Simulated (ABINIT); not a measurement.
Crystal: TaRu.

```xyz
2
Lattice="3.0530 0.0000 0.0000 0.0000 3.0530 0.0000 0.0000 0.0000 3.3890" Properties=species:S:1:pos:R:3 pbc="T T T"
Ta    1.5265    1.5265    1.6945
Ru    0.0000    0.0000    0.0000
```

Base run:

* Program: ABINIT 10.8.3 (patched build)
* Functional: PBEsol
* Potentials or basis: JTH PAW PBE v2.0
* Cutoff: 626 eV
* k mesh: 9 × 9 × 8
* Occupations: fermi-dirac, width 0.05 eV
* Spin: no spin polarisation

Its results: band gap on the k mesh none (metal or under the smearing width); pressure -5.0 GPa.

Q: After a change of settings the same cell gave: band gap on the k mesh none (metal or under the smearing width); pressure 12.7 GPa. Which change was it?
A. functional from PBEsol to WC
B. functional from PBEsol to LDA
C. functional from PBEsol to SCAN
D. functional from PBEsol to BLYP

A: D.

BLYP binds less tightly than PBEsol, so the same cell stands under more pressure.

Caveats: the PAW data sets were made with another functional, which shifts forces and pressure a little.

Runs at the PBE level aren't shown here.

Run times: 10 timed runs behind this (inputs of 2 atoms) needed 56 s to 5.3 min of wall time each (median 69 s), on one thread of Intel Xeon Platinum 8488C (Sapphire Rapids). Of these: LDA single point, 56 s; SCAN single point, 5.3 min. This isn't a like-for-like benchmark. The hosts were shared with other jobs, which can slow a run.
